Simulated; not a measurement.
Zr:

```
Zr
1.0
    -1.81000    1.81000    1.81000
     1.81000   -1.81000    1.81000
     1.81000    1.81000   -1.81000
Zr
1
Cartesian
  0.0000 0.0000 0.0000
```

This isn't the form of Zr at room conditions, which is hcp.

Base run:

- Program: an electronic-structure code
- Functional: PBE
- Potentials or basis: built-in PAW
- Cutoff: 600 eV
- Density cutoff: 2400 eV
- k mesh: 10 × 10 × 10
- Occupations: fermi-dirac, width 0.05 eV
- Spin: no spin polarisation

Its results: band gap on the k mesh none (metal or under the smearing width); pressure -3.4 GPa.

**Question.** After a change of settings the same cell gave: band gap on the k mesh none (metal or under the smearing width); pressure -2.7 GPa. Which change was it?
A. functional from PBE to LDA; cutoff from 600 eV to 420 eV (not typed: the program's choice for these potentials)
B. functional from PBE to PBEsol; cutoff from 600 eV to 420 eV (not typed: the program's choice for these potentials)
C. cutoff from 600 eV to 420 eV (not typed: the program's choice for these potentials); k mesh from 10 × 10 × 10 to 8 × 8 × 8

**Answer.** C.

Wall time of the runs: PBE single point (2 runs), 0.55 to 0.63 s each; PBEsol band structure, 0.87 s; LDA band structure, 0.88 s; PBE band structure, 2.9 s. They ran on 2 threads of Arm Neoverse V2. This isn't a like-for-like benchmark. The hosts were shared, and the program was a development build.
